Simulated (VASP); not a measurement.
# HgSe (F-43m) in VASP: further runs, part 2 of 2

VASP 6.6.1. Earlier steps stand in the parts before.

## (3) Single point, PBE

File INCAR:

```
SYSTEM = HgSe
PREC = Accurate
ENCUT = 520
EDIFF = 1E-6
ISMEAR = 0
SIGMA = 0.011
LREAL = .False.
LASPH = .True.
NELM = 60
ALGO = Normal
ISIF = 2
LWAVE = .False.
LCHARG = .True.
GGA = PE
LELF = .True.
LVHAR = .True.
NBANDS = 16
```

File KPOINTS:

```
Automatic mesh
0
Gamma
  8 8 8
  0 0 0
```

File POSCAR:

```
HgSe
1.0
    0.0000000000      3.0390000000      3.0390000000
    3.0390000000      0.0000000000      3.0390000000
    3.0390000000      3.0390000000      0.0000000000
Hg Se
1 1
Direct
    0.0000000000      0.0000000000      0.0000000000
    0.7500000000      0.7500000000      0.7500000000
```

Potentials or basis: VASP PAW PBE potentials, release 64 (Hg, Se).

The run is started by

```bash
$ cat potpaw_PBE.64/Hg/POTCAR potpaw_PBE.64/Se/POTCAR > POTCAR
$ mpirun -np 1 vasp_std > vasp.out
```

OUTCAR:

```text
SYSTEM = HgSe
   PREC = Accurate
   ENCUT = 520
   EDIFF = 1E-6
   ISMEAR = 0
   LREAL = .False.
   LASPH = .True.
   NELM = 60
   ISIF = 2
   GGA = PE

 ion  position               nearest neighbor table
   1  0.000  0.000  0.000-   2 2.63   2 2.63   2 2.63   2 2.63
   2  0.750  0.750  0.750-   1 2.63   1 2.63   1 2.63   1 2.63

  LATTYP: Found a face centered cubic cell.
 ALAT       =     6.0780000000

  Lattice vectors:

 A1 = (   0.0000000000,   3.0390000000,   3.0390000000)
 A2 = (   3.0390000000,   0.0000000000,   3.0390000000)
 A3 = (   3.0390000000,   3.0390000000,   0.0000000000)

Analysis of symmetry for initial positions (statically):
=====================================================================
 Subroutine PRICEL returns:
 Original cell was already a primitive cell.

 Routine SETGRP: Setting up the symmetry group for a
 face centered cubic supercell.

 Subroutine GETGRP returns: Found 24 space group operations
 (whereof 24 operations were pure point group operations)
 out of a pool of 48 trial point group operations.

The static configuration has the point symmetry T_d .

Analysis of symmetry for dynamics (positions and initial velocities):
=====================================================================
 Subroutine PRICEL returns:
 Original cell was already a primitive cell.

 Routine SETGRP: Setting up the symmetry group for a
 face centered cubic supercell.

 Subroutine GETGRP returns: Found 24 space group operations
 (whereof 24 operations were pure point group operations)
 out of a pool of 48 trial point group operations.

The dynamic configuration has the point symmetry T_d .

 Subroutine INISYM returns: Found 24 space group operations
 (whereof 24 operations are pure point group operations),
 and found     1 'primitive' translations

----------------------------------------------------------------------------------------

                                     Primitive cell

  volume of cell :      56.1335

  direct lattice vectors                    reciprocal lattice vectors
     0.000000000  3.039000000  3.039000000    -0.164527805  0.164527805  0.164527805
     3.039000000  0.000000000  3.039000000     0.164527805 -0.164527805  0.164527805
     3.039000000  3.039000000  0.000000000     0.164527805  0.164527805 -0.164527805

  length of vectors
     4.297795016  4.297795016  4.297795016     0.284970518  0.284970518  0.284970518

  position of ions in fractional coordinates (direct lattice)
     0.000000000  0.000000000  0.000000000
     0.750000000  0.750000000  0.750000000

  ion indices of the primitive-cell ions
   primitive index   ion index
                 1           1
                 2           2

----------------------------------------------------------------------------------------

 KPOINTS: Automatic mesh

Automatic generation of k-mesh.
 Grid dimensions read from file:
 generate k-points for:    8    8    8

 Generating k-lattice:

  Cartesian coordinates                     Fractional coordinates (reciprocal lattice)
    -0.020565976  0.020565976  0.020565976     0.125000000  0.000000000  0.000000000
     0.020565976 -0.020565976  0.020565976     0.000000000  0.125000000  0.000000000
     0.020565976  0.020565976 -0.020565976     0.000000000  0.000000000  0.125000000

  Length of vectors
     0.035621315  0.035621315  0.035621315

  Shift w.r.t. Gamma in fractional coordinates (k-lattice)
     0.000000000  0.000000000  0.000000000

 Subroutine IBZKPT returns following result:
 ===========================================

 Found     29 irreducible k-points:

 Following reciprocal coordinates:
            Coordinates               Weight
  0.000000  0.000000  0.000000      1.000000
  0.125000  0.000000  0.000000      8.000000
  0.250000  0.000000  0.000000      8.000000
  0.375000  0.000000  0.000000      8.000000
  0.500000  0.000000  0.000000      4.000000
  0.125000  0.125000  0.000000      6.000000
[... 16 lines left out ...]
  0.500000  0.250000  0.125000     48.000000
 -0.375000  0.250000  0.125000     24.000000
 [... further k-points ...]
   k-points           NKPTS =     29   k-points in BZ     NKDIM =     29   number of bands    NBANDS=     16
   number of dos      NEDOS =    301   number of ions     NIONS =      2
   total plane-waves  NPLWV =  32768
   dimension x,y,z NGX =    32 NGY =   32 NGZ =   32
   dimension x,y,z NGXF=    64 NGYF=   64 NGZF=   64
   ions per type =               1   1
   NGX,Y,Z   is equivalent  to a cutoff of  12.38, 12.38, 12.38 a.u.
   NGXF,Y,Z  is equivalent  to a cutoff of  24.76, 24.76, 24.76 a.u.
 SYSTEM =  HgSe
   PREC   = accura    normal or accurate (medium, high low for compatibility)
   ISTART =      0    job   : 0-new  1-cont  2-samecut
   ICHARG =      2    charge: 1-file 2-atom 10-const
   ISPIN  =      1    spin polarized calculation?
   LNONCOLLINEAR =      F non collinear calculations
   LSORBIT =      F    spin-orbit coupling
   LASPH  =      T    aspherical Exc in radial PAW
   ENCUT  =  520.0 eV  38.22 Ry    6.18 a.u.   7.99  7.99  7.99*2*pi/ulx,y,z
   NELM   =     60;   NELMIN=  2; NELMDL= -5     # of ELM steps
   EDIFF  = 0.1E-05   stopping-criterion for ELM
   LREAL  =      F    real-space projection
   EDIFFG = 0.1E-04   stopping-criterion for IOM
   NSW    =      0    number of steps for IOM
   IBRION =     -1    ionic relax: 0-MD 1-quasi-New 2-CG
   NFREE  =      0    steps in history (QN), initial steepest desc. (CG)
   ISIF   =      2    stress and relaxation
   ISYM   =      2    0-nonsym 1-usesym 2-fastsym
   POTIM  = 0.5000    time-step for ionic-motion
   TEBEG  =    0.0;   TEEND  =   0.0 temperature during run
   PSTRESS=    0.0 pullay stress
   NELECT =      18.0000    total number of electrons
   NUPDOWN=      -1.0000    fix difference up-down
   EMIN   =  10.00;   EMAX   =-10.00  energy-range for DOS
   EFERMI =   0.00;   METHOD = LEGACY
   ISMEAR =     0;   SIGMA  =   0.01  broadening in eV -4-tet -1-fermi 0-gaus
   EFERMI_NEDOS =   21; number of points for ismear=-14 and -15
   IALGO  =     38    algorithm
   IMIX   =      4    mixing-type and parameters
     AMIX     =   0.40;   BMIX     =  1.00
     AMIX_MAG =   1.60;   BMIX_MAG =  1.00
  volume/ion in A,a.u.               =      28.07       189.40
  Fermi-wavevector in a.u.,A,eV,Ry     =   1.120534  2.117502 17.083421  1.255596
  Thomas-Fermi vector in A             =   2.257181
   LORBIT       =      0    0 simple, 1 ext, 2 COOP (PROOUT), +10 PAW based schemes
   GGA     = PE    functional components
   LHFCALC =     F    Hartree Fock is set to
   AEXX    =    0.0000 exact exchange contribution
   IVDW    =     0    specifies the selected vdW correction
   LEPSILON=     F    determine dielectric tensor
   LRPA    =     F    only Hartree local field effects (RPA)
 non-spin polarized calculation
 Gauss-broadening in eV      SIGMA  =   0.01
  energy-cutoff  :      520.00
  volume of cell :       56.13
 maximum number of plane-waves:      1540
   NGX = 15   NGY = 15   NGZ = 15

 number of electron      18.0000004 magnetization

 Free energy of the ion-electron system (eV)
  ---------------------------------------------------
  ext. energy  EPLUGINS =         0.00000000
  ---------------------------------------------------
  free energy    TOTEN  =        -4.00845747 eV

  energy without entropy =       -4.00842433  energy(sigma->0) =       -4.00844090

 E-fermi :   1.7736     XC(G=0):  -9.0577

 val. band max:        1.7702942924   @ k =   0.0000   0.0000   0.0000
 cond. band min:       2.3906713544   @ k =   0.1250   0.0000   0.0000
 fundamental gap:      0.6203770620
 Fermi energy:         1.7736445418

 k-point     1 :       0.0000    0.0000    0.0000
  band No.  band energies     occupation
      1     -11.7114      2.00000
      2      -5.4163      2.00000
      3      -5.4163      2.00000
      4      -5.4163      2.00000
      5      -4.6685      2.00000
      6      -4.6685      2.00000
[... 8 lines left out ...]
     15      13.0876      0.00000
     16      13.0876      0.00000
[... 419 lines left out ...]
 k-point    24 :      -0.3750    0.2500    0.1250
  band No.  band energies     occupation
      1     -11.1520      2.00000
      2      -5.1933      2.00000
      3      -5.1356      2.00000
      4      -4.7215      2.00000
      5      -4.6491      2.00000
      6      -4.2757      2.00000
[... 8 lines left out ...]
     15      13.1914      0.00000
     16      14.0479      0.00000

 [... further k-points ...]
[... 5 lines left out ...]
  --------------------------------------------------------------------------------------
  -------------------------------------------------------------------------------------
  Total        1.7596368      1.7596368      1.7596368      0.0000000     -0.0000000     -0.0000000
  in kB       50.2240270     50.2240270     50.2240270      0.0000000     -0.0000000     -0.0000000
  external PRESSURE =      50.2240270 kB  Pullay stress =       0.0000000 kB

 VOLUME and BASIS-vectors are now :
 -----------------------------------------------------------------------------
  energy-cutoff  :      520.00
  volume of cell :       56.13
      direct lattice vectors                 reciprocal lattice vectors
     0.000000000  3.039000000  3.039000000    -0.164527805  0.164527805  0.164527805
     3.039000000  0.000000000  3.039000000     0.164527805 -0.164527805  0.164527805
     3.039000000  3.039000000  0.000000000     0.164527805  0.164527805 -0.164527805

 POSITION                                       TOTAL-FORCE (eV/Angst)
 -----------------------------------------------------------------------------------
      0.00000      0.00000      0.00000         0.000000      0.000000      0.000000
      4.55850      4.55850      4.55850        -0.000000     -0.000000     -0.000000
 -----------------------------------------------------------------------------------
    total drift:                                0.000000      0.000000      0.000000

  FREE ENERGIE OF THE ION-ELECTRON SYSTEM (eV)
  ---------------------------------------------------
  free  energy   TOTEN  =        -4.0084574687 eV

  energy  without entropy=       -4.0084243264  energy(sigma->0) =       -4.00844090
```

Run time: 20 s. Hardware: 1 thread of Intel Xeon Platinum 8259CL at 2.50GHz (Skylake/Cascade Lake), shared host; peak memory 0.18 GiB.

What came out:

* Free energy: -4.0085 eV
* Pressure: 5.0 GPa
* Band gap on the k mesh: none (metal or under the smearing width)

Levels at points of the mesh, in eV from the Fermi level:
| k point | band 7 | band 8 | band 9 | band 10 | band 11 | band 12 |
| --- | --- | --- | --- | --- | --- | --- |
| (0.00, 0.00, 0.00) | -0.94 | 0.00 | 0.00 | 0.00 | 5.48 | 5.48 |
| (0.50, 0.00, 0.00) | -5.54 | -0.98 | -0.98 | 1.11 | 6.25 | 6.25 |
| (0.50, 0.50, 0.00) | -5.11 | -2.32 | -2.32 | 2.78 | 2.99 | 8.49 |

Spin-orbit coupling is left out, which matters for the levels of Hg.
